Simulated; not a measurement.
# Al3Ni2: the change of pressure with displacement

Results calculated with an electronic-structure code, not measured. One atom of a crystal moved along a line, all else fixed, by plane-wave density functional theory with PAW datasets, free energies less that of the undisturbed cell, pressure positive in compression; scalar-relativistic.

The cell before atoms are moved (space group P-3m1, No. 164):
```
CELL_PARAMETERS angstrom
4.04270 0.00000 0.00000
-2.02140 3.50110 0.00000
0.00000 0.00000 4.90540
ATOMIC_POSITIONS crystal
Al 0.00000 0.00000 0.00000
Al 0.33330 0.66670 0.64760
Al 0.66670 0.33330 0.35240
Ni 0.33330 0.66670 0.14660
Ni 0.66670 0.33330 0.85340
```

Settings of every row: functional PBE; dispersion none; spin none; wave cutoff 420 eV; k mesh 15x15x10; occupations gaussian; smearing width 0.15 eV; k shift 0x0x0; start relaxed; moved atom 2; direction 0, 0, 1 Cartesian unit vector.

Limits: no spin polarisation, a magnetic state may lie lower; the cell comes from a prototype or a list of computed structures and needn't be the stable phase.

```csv
row,displacement (Å),pressure (GPa),energy change (eV a cell),force along direction (eV/Å summed over the moved atoms)
1,-0.1,0.073,0.0527,1.069
2,-0.06,-0.021,0.0187,0.6333
3,-0.02,-0.004,0.002,0.2045
4,0,?,?,?
5,0.04,0.229,0.0089,-0.4372
6,0.08,0.522,0.0351,-0.8717
7,0.1,0.711,0.0547,-1.0929
```

Question: what pressure should row 4 give?

Worked fit of pressure. Take t = displacement, in Å. The shown rows have t = -0.1, -0.06, -0.02, 0.04, 0.08, 0.1. Least squares give pressure = 0.0459 + 3.189 × t + 34.6 × t² GPa; a straight line predicts inner rows, each left out in turn, worse (root mean square 0.14 against 0.00037 GPa). All shown rows lie on it to the printed digit. The withheld row has t = 0, so the fit gives 0.0459 + 3.189 × (0) + 34.6 × (0)² = 0.046 GPa.

The calculation gave 0.046 GPa. The fit meets it to the printed digit.

The other values of row 4: energy change 0 eV a cell; force along direction -0.0089 eV/Å summed over the moved atoms.
